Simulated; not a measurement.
The calculation used an electronic-structure code, DFT PBE, scalar-relativistic, plane waves, PAW. Settings: cutoff 420 eV, Γ-centred meshes spaced at most about 0.3 Å⁻¹, and about 0.25 Å⁻¹ or finer for metals (2π included), Gaussian smearing. Collinear spin in cells that started with moments and kept them past the coarse steps, no spin elsewhere.

Temperature and zero-point effects are left out.

Compare these two cells of FeBiO₃, each relaxed at this level.

A. (site moments Fe 3.6; O 0.2 (×2), 0.4 μB)

```cif
data_structure
_symmetry_space_group_name_H-M 'P-6m2'
_symmetry_Int_Tables_number 187
_cell_length_a 3.3865
_cell_length_b 3.3865
_cell_length_c 6.7087
_cell_angle_alpha 90.000
_cell_angle_beta 90.000
_cell_angle_gamma 120.000
_cell_volume 66.63
loop_
_atom_site_label
_atom_site_type_symbol
_atom_site_symmetry_multiplicity
_atom_site_Wyckoff_symbol
_atom_site_fract_x
_atom_site_fract_y
_atom_site_fract_z
_atom_site_occupancy
Fe1 Fe 1 a 0.00000 0.00000 0.00000 1
Bi1 Bi 1 f 0.66667 0.33333 0.50000 1
O1 O 2 h 0.33333 0.66667 0.29627 1
O2 O 1 e 0.66667 0.33333 0.00000 1
```

B. (site moments Fe 2.5 μB)

```cif
data_structure
_symmetry_space_group_name_H-M 'Pm-3m'
_symmetry_Int_Tables_number 221
_cell_length_a 3.8567
_cell_length_b 3.8567
_cell_length_c 3.8567
_cell_angle_alpha 90.000
_cell_angle_beta 90.000
_cell_angle_gamma 90.000
_cell_volume 57.37
loop_
_atom_site_label
_atom_site_type_symbol
_atom_site_symmetry_multiplicity
_atom_site_Wyckoff_symbol
_atom_site_fract_x
_atom_site_fract_y
_atom_site_fract_z
_atom_site_occupancy
Fe1 Fe 1 b 0.50000 0.50000 0.50000 1
Bi1 Bi 1 a 0.00000 0.00000 0.00000 1
O1 O 3 c 0.50000 0.50000 0.00000 1
```

Task: Which would you expect to be lower, and how large is the difference?

Result: B is lower, by 0.31 eV/atom. A has space group P-6m2 (No. 187), 13.3 Å³/atom and no gap on its mesh; B has the cubic perovskite type, space group Pm-3m (No. 221), 11.5 Å³/atom and no gap. Counting O atoms around Bi and Fe (those within 1.25 times the shortest such distance or 1.15 times the sum of covalent radii; the shortest distance is added where it is long for a bond), A has Fe 3, Bi 6 and B has Fe 6, Bi 12 from 2.7 Å. Origin: A was invented; B is a cell as deposited in COD, relaxed. A third cell relaxed alike, in P4mm (a Materials Project cell), lies 126 meV/atom below the lower of the two. The part of the Crystallography Open Database at hand lists FeBiO3 in space groups No. 1, 161, 166; no cell shown has one of them.

Weakly bound directions are ill-defined at this level, which has no dispersion term (P-6m2), and this can change margins and order among such cells. These runs have no spin–orbit coupling, which can matter for Bi. In such compounds of Fe a zero gap at this level may well be an artefact, since no Hubbard U is applied. Another magnetic order may lie lower. Cells relaxed within their symmetry can be saddle points.

Cost: 3 of the runs behind this (PBE cell relaxation; inputs of 5 atoms) took 57 s to 4.7 min of wall time each, on one thread of Arm Neoverse V2. Launch command: `dft run input.yaml --threads 1 --pin off --max-ram 2560MiB --backend cpu --events-out ev --progress --plain --runs-dir out`. The hosts were shared, so the times are rough. The program was a development build.
